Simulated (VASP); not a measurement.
Crystal: HfS.

```
CELL_PARAMETERS angstrom
3.38520 0.00000 0.00000
-1.69260 2.93167 0.00000
0.00000 0.00000 3.42924
ATOMIC_POSITIONS crystal
Hf 0.00000 0.00000 0.00000
S 0.66667 0.33333 0.50000
```

The cell comes from a database or a generator and needn't be the stable form of this composition.

| Property | Result |
| --- | --- |
| Program | VASP 6.6.1 |
| Task | single point |
| Functional | PBE |
| Potentials or basis | VASP PAW PBE potentials, release 64 (Hf_pv, S) |
| Cutoff | 520 eV |
| k mesh | 9 × 9 × 8 |
| Occupations | fermi-dirac, width 0.05 eV |
| Spin | no spin polarisation |

On this cell: pressure 1.5 GPa; largest force under 0.003 eV/Å; band gap on the k mesh none (metal or under the smearing width).

The same run follows on a disturbed copy (atoms moved at random, drawn with an rms of 0.05 Å):

```
Hf S
1.0
     3.38520    0.00000    0.00000
    -1.69260    2.93167    0.00000
     0.00000    0.00000    3.42924
Hf S
1 1
Direct
  0.99464 0.00236 0.00600
  0.66483 0.33717 0.51392
```

Task: What does the disturbed cell give?

Result: The energy (extrapolated to zero smearing) moves by +2.0 meV/atom; pressure 1.6 GPa; largest force 0.272 eV/Å; band gap on the k mesh none (metal or under the smearing width).

Forces in eV/Å, atoms in the order of the input:
```
Hf   0.093  0.042  0.252
S   -0.093 -0.042 -0.252
```

Stress tensor (GPa, compression positive):
```
 1.30 -0.22  0.05
-0.22  1.50  0.02
 0.05  0.02  2.01
```

Of two timed runs behind this (PBE single point; inputs of 2 atoms), the shorter needed 17 s of wall time and the longer 1.9 min, on one MPI rank of AMD EPYC 9R45 (Zen 5). Launch command: `mpirun -np 1 vasp_std > vasp.out`. The hosts were shared with other jobs, which can slow a run.
